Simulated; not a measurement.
Relaxed structure of H2O on the (001) surface of MoS2, one molecule per 34.4 Å² (the molecule's atoms stand last):

```
CELL_PARAMETERS angstrom
6.30590 0.00000 0.00000
-3.15295 5.46107 0.00000
0.00000 0.00000 21.89833
ATOMIC_POSITIONS crystal
S 0.66667 0.33333 0.36532
S 0.66667 0.83333 0.36532
S 0.16667 0.33333 0.36532
S 0.16667 0.83333 0.36532
Mo 0.33341 0.16629 0.43697
Mo 0.33351 0.66719 0.43678
Mo 0.83294 0.16641 0.43696
Mo 0.83349 0.66678 0.43703
S 0.66666 0.33330 0.50863
S 0.66611 0.83305 0.50854
S 0.16702 0.33408 0.50825
S 0.16695 0.83304 0.50858
O 0.02315 0.01531 0.64134
H 0.86779 0.98550 0.65783
H 0.07917 0.16234 0.61677
```

All numbers below come from DFT PBE+D3(BJ), scalar-relativistic, plane waves, PAW. Settings: cutoff 420 eV, Γ-centred mesh 3×3×1 on the computed 15-atom cell, Gaussian smearing of 0.05 eV; no spin polarisation. A dipole correction removes the field between periodic images along c.

The slab and the molecular layer are also computed alone at these places.

Q: How does the adsorption energy per molecule split into interaction and deformation?

A: E_ads = -0.173 eV: interaction of the rigid parts -0.152 eV, deformation of the slab +0.003 eV, deformation of the molecule with its lateral interactions -0.025 eV.

Q: How much charge moves across the plane at z = 12.32 Å, midway between slab and molecule?

A: No net charge (under 0.01 e); half the integral of |Δρ| is 0.07 e.

Q: How does the density difference (whole less rigid parts, positive where electrons gather), summed over the plane, run along c?

A: (z (Å), Δρ (e/Å)): (6.13, 0.000), (6.28, 0.000), (6.42, 0.000), (6.57, 0.000), (6.72, 0.000), (6.86, 0.000), (7.01, 0.000), (7.15, 0.000), (7.30, 0.000), (7.59, 0.000), (7.74, 0.000), (7.88, 0.000), (8.03, 0.000), (8.18, 0.000), (8.32, 0.000), (8.47, 0.000), (8.61, 0.000), (8.76, 0.000), (8.91, 0.000), (9.05, 0.000), (9.20, 0.001), (9.34, 0.001), (9.49, 0.001), (9.64, 0.002), (9.78, 0.002), (9.93, 0.001), (10.22, -0.003), (10.37, -0.003), (10.51, -0.003), (10.66, -0.001), (10.80, 0.001), (10.95, 0.003), (11.10, 0.003), (11.24, 0.000), (11.39, -0.003), (11.53, -0.005), (11.68, -0.006), (11.83, -0.004), (11.97, -0.001), (12.12, 0.002), (12.26, 0.005), (12.41, 0.007), (12.56, 0.009), (12.70, 0.008), (12.99, 0.004), (13.14, 0.000), (13.28, -0.004), (13.43, -0.006), (13.58, -0.005), (13.72, -0.001), (13.87, 0.003), (14.01, 0.002), (14.16, -0.003), (14.31, -0.005), (14.45, -0.004), (14.60, -0.003), (14.74, -0.001), (14.89, 0.000), (15.04, 0.000), (15.18, 0.000), (15.33, 0.000), (15.62, 0.000), (15.77, 0.000), (15.91, 0.000), (16.06, 0.000), (16.20, 0.000), (16.35, 0.000), (16.50, 0.000), (16.64, 0.000), (16.79, 0.000)

Wall-clock times, where recorded: PBE+D3(BJ) single point (3 runs, 3 to 15 atoms), 1.2 to 5.4 s each on 4 threads; PBE+D3(BJ) cell relaxation (3 atoms), 31 s on one thread; PBE+D3(BJ) relaxation (5 runs, 3 to 15 atoms), 11 s to 4.2 min each on 1 to 4 threads. They ran on various Arm Neoverse and Intel Xeon processors (where recorded). Launch command of the longest: `dft run input.yaml --threads 4 --pin off --max-ram 10240MiB --backend cpu --events-out ev --progress --plain --runs-dir out`. The times give a sense of scale, and aren't a controlled comparison. Some hosts were shared with other jobs. The program was a development build.
